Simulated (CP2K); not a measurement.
TaC:

```
Ta C
1.0
     3.14380    0.00000    0.00000
     1.57190    2.72261    0.00000
     1.57190    0.90754    2.56690
Ta C
1 1
Direct
  0.00000 0.00000 0.00000
  0.50000 0.50000 0.50000
```

Base run:

* Program: CP2K 2026.2
* Functional: PBE
* Dispersion: D4
* Potentials or basis: POTENTIAL_UZH Ta GTH-PBE-q13, C GTH-PBE-q4; TZVP-MOLOPT-PBE-GTH basis
* Density cutoff: 6123 eV
* k mesh: 10 × 10 × 10
* Occupations: fermi-dirac, width 0.05 eV
* Spin: no spin polarisation

Its results: band gap on the k mesh none (metal or under the smearing width); pressure -1.3 GPa.

Q: The run is repeated on the same cell with these changes: dispersion from D4 to D3. What comes out?

A: Band gap on the k mesh none (metal or under the smearing width); pressure -2.8 GPa.

Caveats: the basis of atomic orbitals isn't converged, which shifts pressures, moduli and gaps; pairwise dispersion overbinds metals, which lowers pressure and volume.

Wall-clock times with 2 atoms in the input: PBE+D3 single point, 1.8 min; PBE+D4 single point, 1.8 min. They ran on one thread of Arm Neoverse V1. Launch command: `OMP_NUM_THREADS=1 cp2k.psmp -i tac_scf.inp -o tac_scf.out`. Each time covers all that its run computed. The hosts were shared with other jobs.
